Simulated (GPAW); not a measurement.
A run of GPAW 26.7.0:

run.py

```python
from ase.eos import EquationOfState
from ase.io import Trajectory, read
from ase.units import GPa
from gpaw import GPAW, PW

atoms = read('MgSc.xyz')

traj = Trajectory('eos.traj', 'w')
volumes, energies = [], []
for x in [0.94, 0.96, 0.98, 1.0, 1.02, 1.04, 1.06]:
    a = atoms.copy()
    a.set_cell(atoms.cell * x**(1 / 3), scale_atoms=True)
    calc = GPAW(mode=PW(800),
                xc='PBE',
                kpts={'size': (7, 7, 7), 'gamma': True},
                occupations={'name': 'fermi-dirac', 'width': 0.05},
                nbands=21,
                convergence={'density': 1e-05, 'energy': 1e-05},
                maxiter=150,
                txt=f'eos-{x:.2f}.txt')
    a.calc = calc
    energies.append(a.get_potential_energy(force_consistent=True))
    volumes.append(a.get_volume())
    p = -a.get_stress()[:3].mean() / GPa
    calc.write(f'eos-{x:.2f}.gpw')
    traj.write(a)
    print(f'{x:.2f} {volumes[-1]:10.4f} A^3 {energies[-1]:14.6f} eV {p:9.3f} GPa', flush=True)

v0, e0, B = EquationOfState(volumes, energies, eos='birchmurnaghan').fit()
print(f'V0 = {v0:.4f} A^3, E0 = {e0:.6f} eV, B0 = {B / GPa:.2f} GPa')
```

The input MgSc.xyz:

```xyz
2
Lattice="3.5964512400 0.0000000000 0.0000000000 0.0000000000 3.5964512400 0.0000000000 0.0000000000 0.0000000000 3.5964512400" Properties=species:S:1:pos:R:3 pbc="T T T"
Sc     1.7982256200      1.7982256200      1.7982256200
Mg     0.0000000000      0.0000000000      0.0000000000
```

Potentials or basis: GPAW PAW data sets (gpaw-data 1.2.1), pw.

Command:

```sh
$ OMP_NUM_THREADS=1 python run.py
```

Hardware: 1 thread of Arm Neoverse V1, with other jobs on the host.

Q: How long does it take, and how much memory?

A: Wall time 110 s on 1 thread of Arm Neoverse V1 (shared host), peak memory 0.27 GiB. Counts: scf iterations 63, plane waves 2301, bands 21, k points 20.
